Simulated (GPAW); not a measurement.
# Li4HN (I4_1/a) in GPAW: reference runs

Aim: a first look at Li4HN with PBE, on the cell as given.

Program: GPAW 26.7.0. These are calculated values, not measurements. Logs are shortened: lines on timing, memory, paths and dates and some standing lists are left out, and cuts for length are marked. The log counts tension as positive stress, the text compression.

## Step 1: The structure

Symmetry: I4_1/a, No. 88, tetragonal system. Conventional cell: a = 4.877 Å, b = 4.877 Å, c = 9.877 Å, α = 90.00°, β = 90.00°, γ = 90.00°. N (site symmetry -4) has 8 Li at 2.02 to 2.07 Å as nearest neighbours. Around Li (site symmetry 1) lie 1 H at 1.95 Å and 2 N at 2.02 to 2.07 Å and 1 Li at 2.17 Å. Around H (site symmetry -4) lie 4 Li at 1.95 Å.

## Step 2: Single point, PBE

run.py reads:

```python
from ase import Atoms
from ase.dft.bandgap import bandgap
from ase.io import write
from ase.units import Bohr, GPa
from gpaw import GPAW, PW
from gpaw.elf import elf_from_dft_calculation

atoms = Atoms(['N', 'N', 'Li', 'Li', 'Li', 'Li', 'Li', 'Li', 'Li', 'Li', 'H', 'H'],
              cell=[[-2.43825, 2.43825, 4.93845],
                    [2.43825, -2.43825, 4.93845],
                    [2.43825, 2.43825, -4.93845]],
              scaled_positions=[[0.0, 0.0, 0.0],
                                [0.75, 0.25, 0.5],
                                [0.7871, 0.2987, 0.8996],
                                [0.6375, 0.0371, 0.9884],
                                [0.3991, 0.8875, 0.1004],
                                [0.0487, 0.6491, 0.0116],
                                [0.9629, 0.9513, 0.6004],
                                [0.1125, 0.2129, 0.5116],
                                [0.3509, 0.3625, 0.3996],
                                [0.7013, 0.6009, 0.4884],
                                [0.5, 0.5, 0.0],
                                [0.25, 0.75, 0.5]],
              pbc=True)

calc = GPAW(mode=PW(800),
            xc='PBE',
            kpts={'size': (8, 8, 8), 'gamma': True},
            occupations={'name': 'fermi-dirac', 'width': 0.05},
            nbands=29,
            convergence={'density': 1e-05, 'energy': 1e-05},
            maxiter=150,
            txt='gpaw.txt')
atoms.calc = calc
energy = atoms.get_potential_energy()
forces = atoms.get_forces()
stress = atoms.get_stress()
calc.write('gs.gpw')
write('result.traj', atoms)
print(f'Energy: {energy:.6f} eV')
print('Forces (eV/A):')
print(forces.round(4))
print('Stress (GPa):', (stress / GPa).round(3))
print('Fermi level:', round(calc.get_fermi_level(), 4), 'eV')
print(f'Gap: {bandgap(calc)[0]:.4f} eV, direct: {bandgap(calc, direct=True)[0]:.4f} eV')

# fields on the real-space grid
write('density.cube', atoms, data=calc.get_pseudo_density() * Bohr**3)
write('potential.cube', atoms, data=calc.get_electrostatic_potential())
write('elf.cube', atoms, data=elf_from_dft_calculation(calc).data)
```

Potentials or basis: GPAW PAW data sets (gpaw-data 1.2.1), pw.

Command:

```console
$ OMP_NUM_THREADS=1 python run.py
```

gpaw.txt:

```text
__  _  _
 | _ |_)|_||  |
 |__||  | ||/\| - 26.7.0

Input parameters:
  mode=PW(ecut=800.0),
  convergence={'density': 1e-05, 'energy': 1e-05},
  kpts=MonkhorstPack(size=(8, 8, 8), gamma=True),
  maxiter=150,
  nbands=29,
  occupations=Occupations(name='fermi-dirac', width=0.05),
  xc=XC(name='PBE')

Diagonalizing LCAO Hamiltonian
Converting LCAO to pw mode

             Li

        H  Li

          N
           LiLH
           Li

        N    Li
             Li

Atoms  # Å, Bohr magnetons
|    | symbol |        x |         y |         z |    initial magnetic moments |
|----|--------|----------|-----------|-----------|-----------------------------|
|  0 |      N | 0.000000 |  0.000000 |  0.000000 | ( 0.0000,  0.0000,  0.0000) |
|  1 |      N | 0.000000 |  2.438250 |  2.469225 | ( 0.0000,  0.0000,  0.0000) |
|  2 |     Li | 1.002608 |  3.384291 |  0.919539 | ( 0.0000,  0.0000,  0.0000) |
|  3 |     Li | 0.946041 |  3.873892 | -1.549686 | ( 0.0000,  0.0000,  0.0000) |
|  4 |     Li | 1.435642 | -0.946041 |  5.857989 | ( 0.0000,  0.0000,  0.0000) |
|  5 |     Li | 1.492209 | -1.435642 |  3.388764 | ( 0.0000,  0.0000,  0.0000) |
|  6 |     Li | 1.435642 |  1.492209 |  6.488136 | ( 0.0000,  0.0000,  0.0000) |
|  7 |     Li | 1.492209 |  1.002608 | -0.919539 | ( 0.0000,  0.0000,  0.0000) |
|  8 |     Li | 1.002608 |  0.946041 |  1.549686 | ( 0.0000,  0.0000,  0.0000) |
|  9 |     Li | 0.946041 |  1.435642 |  4.018911 | ( 0.0000,  0.0000,  0.0000) |
| 10 |      H | 0.000000 |  0.000000 |  4.938450 | ( 0.0000,  0.0000,  0.0000) |
| 11 |      H | 2.438250 |  0.000000 |  2.469225 | ( 0.0000,  0.0000,  0.0000) |

Unit cell  # Å
| periodic |         x |         y |         z |  lengths |     angles |
|----------|-----------|-----------|-----------|----------|------------|
|      yes | -2.438250 |  2.438250 |  4.938450 | 6.023157 | 132.241224 |
|      yes |  2.438250 | -2.438250 |  4.938450 | 6.023157 | 132.241224 |
|      yes |  2.438250 |  2.438250 | -4.938450 | 6.023157 |  69.848305 |

Number of symmetries: 4
Symmetry operations  # r_c * U_cc + t_c -> r_c
|   | kind |            matrix            |
|---|------|------------------------------|
| 0 |  E   |  1, 0, 0,  0, 1, 0,  0, 0, 1 |
| 1 |  C2  |  0, 1, 0,  1, 0, 0, -1,-1,-1 |
| 2 |  S4  |  0, 0, 1, -1,-1,-1,  0, 1, 0 |
| 3 |  S4  | -1,-1,-1,  0, 0, 1,  1, 0, 0 |

BZ-sampling:
  Number of BZ points: 512
  Number of IBZ points: 78

  Monkhorst-Pack size: [8, 8, 8]
  Monkhorst-Pack shift: [0.0625, 0.0625, 0.0625]

K-points  # in reciprocal-cell coordinates
|     |                                coordinates |     weight |
|-----|--------------------------------------------|------------|
|   0 | (  0.00000000,   0.00000000,   0.00000000) | 0.00195312 |
|   1 | (  0.12500000,  -0.12500000,   0.00000000) | 0.00781250 |
|   2 | (  0.12500000,  -0.12500000,   0.12500000) | 0.00781250 |
|   3 | (  0.12500000,   0.00000000,   0.00000000) | 0.01562500 |
|   4 | (  0.12500000,   0.12500000,  -0.12500000) | 0.00390625 |
|   5 | (  0.25000000,  -0.25000000,  -0.12500000) | 0.00781250 |
|   6 | (  0.25000000,  -0.25000000,   0.00000000) | 0.00781250 |
|   7 | (  0.25000000,  -0.25000000,   0.12500000) | 0.00781250 |
|   8 | (  0.25000000,  -0.25000000,   0.25000000) | 0.00781250 |
|   9 | (  0.25000000,  -0.12500000,  -0.12500000) | 0.01562500 |
| ... |                                            |            |
|  77 | (  0.50000000,   0.50000000,   0.50000000) | 0.00195312 |

Plane wave coefficients: 6075
Cutoff: 800.0 eV

Spin-components: 1 (collinear spins)
Bands:           29
Projectors:      40
Spin-degeneracy: 2
Datatype:        complex128

Parallelization:
  kpt:    1
  domain: 1
  band:   1

Density:
  Valence electrons: 20.0
  Components: 1
  Grid points: [40 40 40]
  Charge: 0.0  # |e|

Potential:
  Grid points: [40 40 40]

species:
  N:
    name:    Nitrogen
    Z:       7.0
    valence: 5
    core:    2
    charge:  0.0  # [|e|]
    compensation charges:
      type: gauss
      rc: 0.18  # [Å]
      lmax: 2
    cutoffs:
      filter: 1.11  # [Å]
      core: 0.96  # [Å]
    projectors
    | kind |    occ | energy [eV] | rcut [Å] |
    |------|--------|-------------|----------|
    |   2s |  2.000 |     -18.583 |    0.603 |
    |   2p |  3.000 |      -7.089 |    0.529 |
    |    s |        |       8.629 |    0.603 |
    |    p |        |      20.123 |    0.529 |
    |    d |        |       0.000 |    0.577 |

    Using partial waves for N as LCAO basis

  Li:
    name:    Lithium
    Z:       3.0
    valence: 1
    core:    2
    charge:  0.0  # [|e|]
    compensation charges:
      type: gauss
      rc: 0.33  # [Å]
      lmax: 2
    cutoffs:
      filter: 1.91  # [Å]
      core: 2.55  # [Å]
    projectors
    | kind |    occ | energy [eV] | rcut [Å] |
    |------|--------|-------------|----------|
    |   2s |  1.000 |      -2.874 |    1.058 |
    |   2p |  0.000 |      -1.090 |    1.058 |
    |    s |        |      24.337 |    1.058 |

    Using partial waves for Li as LCAO basis

  H:
    name:    Hydrogen
    Z:       1.0
    valence: 1
    core:    0
    charge:  0.0  # [|e|]
    compensation charges:
      type: gauss
      rc: 0.15  # [Å]
      lmax: 2
    cutoffs:
      filter: 0.85  # [Å]
      core: 0.53  # [Å]
    projectors
    | kind |    occ | energy [eV] | rcut [Å] |
    |------|--------|-------------|----------|
    |   1s |  1.000 |      -6.494 |    0.476 |
    |    s |        |      20.717 |    0.476 |
    |    p |        |       0.000 |    0.476 |

    Using partial waves for H as LCAO basis

Reference energy: -4610.725895  # eV

eigensolver:
  PPCG
  Converge bands: occupied
  niter=2

density mixing:
  MSR1-Mixer
  Pratt-step length: 0.05
  Maximum mixing coefficient: 0.75
  Old densities: 10
  SVD Regularization: 0.005
  Good broyden scale: 1.0
  Trust region scale: 1.0
  Backstep threshold: 4.0
  History deletion threshold: 6.0
  Fourier metric: weight=20.0, sigma=0.015

occupation numbers:
  Fermi-Dirac:
    width: 0.0500  # eV

poisson solver:
  ecut: 6400.0  # eV

xc functional:
  name: PBE with 2 nearest neighbor stencil

convergence criteria:
- Maximum integral of absolute [dens]ity change: 1e-05 electrons / valence electron
- Maximum [total energy] change in last 3 cyles: 1e-05 eV / valence electron
- Maximum integral of absolute [eigenst]ate change: 4e-08 eV^2 / valence electron
maximum number of iterations: 150

SCF iterations
|iter     | |      energy | eigst |  dens |
|---------|-|-------------|-------|-------|
|iter:   1| |  -47.648240 | -0.24 |       |
|iter:   2| |  -46.429484 | -2.11 | -0.55 |
|iter:   3| |  -43.450159 | -1.18 | -0.60 |
|iter:   4| |  -43.327024 | -2.29 | -1.05 |
|iter:   5| |  -43.295453 | -2.79 | -1.30 |
|iter:   6| |  -43.294783 | -4.05 | -2.12 |
|iter:   7| |  -43.295220 | -4.55 | -2.46 |
|iter:   8| |  -43.295209 | -6.69 | -3.36 |
|iter:   9| |  -43.295208c| -7.81c| -4.01 |
|iter:  10| |  -43.295208c| -7.89c| -4.66 |
|iter:  11| |  -43.295208c| -8.76c| -5.35c|

Converged in 11 steps
Energy contributions relative to reference atoms: (reference = -4610.725895)

Energy contributions:
  Kinetic:          45.728475
  Coulomb:         -39.934187
  Zero:              0.097539
  External:          0.000000
  Xc:              -49.187035
  Entropy:          -0.000000
  Spinorbit:         0.000000
  ----------------------------
  Free energy:     -43.295208
  Extrapolated:    -43.295208

dipole moment: (-6.447434, -8.065428, -9.842851)  # |e|*Ang

Fermi level: 2.268
Eigenvalues  # (at kpt = [0.000, 0.000, 0.000])
| band index |      eig [eV] | occ [0-2] |
|------------|---------------|-----------|
|          0 |       -10.073 |     2.000 |
|        ... |               |           |
|          2 |        -3.012 |     2.000 |
|          3 |        -1.582 |     2.000 |
|          4 |        -0.141 |     2.000 |
|          5 |         0.280 |     2.000 |
|          6 |         0.280 |     2.000 |
|          7 |         0.338 |     2.000 |
[... 8 lines left out ...]
|         16 |         8.480 |     0.000 |
|         17 |         8.480 |     0.000 |
|        ... |               |           |
|         28 |        14.541 |     0.000 |

Gap: 2.051 eV
Transition (v -> c):
  (s=0, k=42, n=9, [0.38, 0.25, 0.25]) -> (s=0, k=0, n=10, [0.00, 0.00, 0.00])
Direct/indirect transitions are different
Direct gap: 2.421 eV
Transition at: (s=0, k=0, n=9, [0.00, 0.00, 0.00])

Forces  # eV/Ang
|        x |        y |        z |
|----------|----------|----------|
|  0.00000 |  0.00000 |  0.00000 |  # N    0
|  0.00000 |  0.00000 |  0.00000 |  # N    1
|  0.10481 | -0.04871 | -0.03400 |  # Li   2
| -0.04871 | -0.10481 | -0.03400 |  # Li   3
| -0.10481 |  0.04871 | -0.03400 |  # Li   4
|  0.04871 |  0.10481 | -0.03400 |  # Li   5
| -0.10481 |  0.04871 |  0.03400 |  # Li   6
|  0.04871 |  0.10481 |  0.03400 |  # Li   7
|  0.10481 | -0.04871 |  0.03400 |  # Li   8
| -0.04871 | -0.10481 |  0.03400 |  # Li   9
|  0.00000 |  0.00000 |  0.00000 |  # H   10
|  0.00000 |  0.00000 |  0.00000 |  # H   11

Stress tensor  # eV/Ang^3
|         x |         y |         z |
|-----------|-----------|-----------|
| -0.004132 |  0.000000 |  0.000000 |
|  0.000000 | -0.004132 |  0.000000 |
|  0.000000 |  0.000000 | -0.006444 |

# Writing to gs.gpw (mode='')
```

Run time: 6 min. Hardware: 1 thread of Arm Neoverse V1, shared host; peak memory 0.62 GiB.

Results:

- Free energy: -43.2952 eV
- Pressure: 0.8 GPa
- Largest force: 0.120 eV/Å
- Band gap on the k mesh: 2.05 eV, indirect (least direct gap 2.42 eV)

Forces in eV/Å, atoms in the order of the input:
```
N    0.000  0.000  0.000
N    0.000  0.000  0.000
Li   0.105 -0.049 -0.034
Li  -0.049 -0.105 -0.034
Li  -0.105  0.049 -0.034
Li   0.049  0.105 -0.034
Li  -0.105  0.049  0.034
Li   0.049  0.105  0.034
Li   0.105 -0.049  0.034
Li  -0.049 -0.105  0.034
H    0.000  0.000  0.000
H    0.000  0.000  0.000
```

Levels at points of the mesh, in eV from the valence-band top:
```
           k point  band 6  band 7  band 8  band 9  band 10  band 11  band 12  band 13  band 14  band 15
(0.00, 0.00, 0.00)   -0.89   -0.89   -0.83   -0.37    -0.37     2.05     4.24     4.52     4.72     4.72
(0.50, 0.00, 0.50)   -0.81   -0.72   -0.56   -0.55    -0.26     2.39     2.92     4.12     5.54     5.72
(0.50, 0.50, 0.00)   -1.82   -1.01   -1.01   -0.15    -0.15     3.55     3.55     4.60     4.60     6.77
(0.50, 0.50, 0.50)   -0.87   -0.60   -0.60   -0.35    -0.35     4.06     4.06     4.52     4.52     5.19
```

 A k mesh can miss the band edges.
